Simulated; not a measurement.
# Al2Zn: strain energy, fitted

Al2Zn, P-3m1, a = 2.821 Å, c = 7.022 Å. The structure is a Materials Project entry; whether it is the stable form wasn't checked. The program: PBE, PAW, 420 eV, Γ-centred 18×18×6 mesh on 3 atoms, Gaussian smearing 0.10 eV; no spin polarisation. Series: strain along c alone, the other axes held, atoms relaxed; x is the strain in per cent. y is the free energy over the unstrained cell, V0 = 16.133 Å³/atom.

| x (%) | y (meV/atom) |
| --- | --- |
| -3.0 | ? |
| -2.0 | 2.06 |
| -1.0 | 0.57 |
| 0.0 | 0.00 |
| 1.0 | 0.70 |
| 2.0 | 2.45 |
| 3.0 | 5.00 |

Q: Fit y = c2 x² + c3 x³ to the other rows, turn c2 into a modulus, and predict the missing energy.

A: Least squares on the rows shown. y = 0.5448 x² + 0.006831 x³. In eV per unit strain² c2 is 5.448; this is C33 with relaxed ions (E = ½ C33 V0 ε²): 2 × 5.448 × 160.2 / (16.133) = 108 GPa. With a term in x⁴ added, the coefficient of x² becomes 0.6348, 17 % more, which shows how far this figure hangs on the form. At x = -3.0 the fit asked for gives 4.72 meV/atom. The run gave 4.60 meV/atom, so the fit is 0.12 meV/atom too high, within the rms miss on the fitted rows (0.13 meV/atom).

Wall time of the runs with 3 atoms in the input, where recorded: PBE single point, 5.5 s; PBE relaxation (6 runs), 11 to 12 s each. They ran on one thread (processor not recorded). The times give a sense of scale, and aren't a controlled comparison. The program was a development build.
